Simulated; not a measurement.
# ScIn3: response to biaxial strain in the a-b plane

The task here is to estimate one member of a computed series from the others.

Computed with an electronic-structure code (DFT PBEsol, scalar-relativistic, plane waves, PAW, unless a step's input says otherwise).

## The system as given

It takes space group Pm-3m (No. 221, cubic). Conventional cell: a = 4.460 Å, b = 4.460 Å, c = 4.460 Å, α = 90.00°, β = 90.00°, γ = 90.00°. Around Sc (site symmetry m-3m) lie 12 In at 3.15 Å. In (site symmetry 4/mmm) has 4 Sc at 3.15 Å and 8 In at 3.15 Å as nearest neighbours.

As a file:

```xyz
4
Lattice="4.4600 0.0000 0.0000 0.0000 4.4600 0.0000 0.0000 0.0000 4.4600" Properties=species:S:1:pos:R:3 pbc="T T T"
Sc    0.0000    0.0000    0.0000
In    0.0000    2.2300    2.2300
In    2.2300    0.0000    2.2300
In    2.2300    2.2300    0.0000
```

The structure comes from the Crystallography Open Database.

The first run:

(A quick probe on a coarse mesh, which set the mesh and smearing, is not shown.)

Input file input.yaml:

```yaml
crystal:
  lattice:
    - [4.46, 0.0, 0.0]
    - [0.0, 4.46, 0.0]
    - [0.0, 0.0, 4.46]
  atoms:
    - { symbol: Sc, position: [0.0, 0.0, 0.0] }
    - { symbol: In, position: [0.0, 0.5, 0.5] }
    - { symbol: In, position: [0.5, 0.0, 0.5] }
    - { symbol: In, position: [0.5, 0.5, 0.0] }
basis:
  ecutwfc: 420
kpoints:
  mp_grid: { grid: [10, 10, 10] }
hamiltonian:
  xc: pbesol
scf:
  occupations: { method: gaussian, width: 0.1 }
output:
  forces: true
  stress: true
  eigenvalues: true
relax:
  adjacent_minimum: "off"
  f_tol: 0.005
  max_steps: 80
  cell: { stress_tol: 0.05 }
```

Run with:

```bash
$ dft run input.yaml --threads 1 --pin off --max-ram 2560MiB --backend cpu --events-out ev --progress --plain --runs-dir out
```

Steps of the session up to this table: Full relaxation; Reference cell for the strains; Strain -1.0 %; Strain +1.0 %; Strain -2.0 %; At +2.0 %; Strain -3.0 %; Strain +3.0 %.

One table of the session follows, with a row left open; its other results are not shown here.

Lengths are those of the vectors of the cell that was run; stresses in GPa:

```
strain (%)  ΔE (meV/atom)  a (Å)  b (Å)  c (Å)
      -3.0           16.5  4.318  4.318  4.565
      -2.0            7.2  4.363  4.363  4.518
      -1.0            1.6  4.407  4.407  4.481
      +0.0            0.0  4.452  4.452  4.452
      +1.0              ?      ?      ?      ?
      +2.0            6.7  4.541  4.541  4.376
      +3.0           13.9  4.585  4.585  4.339
```

**Question.** Estimate the row for strain (%) = +1.0.

Worked estimate for «ΔE (meV/atom)». A straight line through the neighbours (0.0, 0.0) and (2.0, 6.7) gives 0.0 + (6.7 − 0.0) × (1.0 − 0.0) / (2.0 − 0.0) = 3.4; a parabola fitted to 4 rows on both sides gives 1.9.

The run gave: ΔE (meV/atom): 1.9; a (Å): 4.496; b (Å): 4.496; c (Å): 4.414. In «ΔE (meV/atom)» the line misses by +1.5 and the parabola by 0.0.

ΔE is over the unstrained cell. Stress in GPa, positive in compression, on the Cartesian axes of the input. 

Limits of these values: The start is a reported cell, which holds thermal expansion that this zero-temperature run lacks.

Wall-clock times with 4 atoms in the input: PBEsol single point (2 runs), 0.99 to 5.8 s each; PBEsol cell relaxation (7 runs), 16 to 55 s each. They ran on one thread of Intel Xeon 6975P-C (Granite Rapids). Each time covers all that its run computed. The hosts were shared, and the program was a development build.
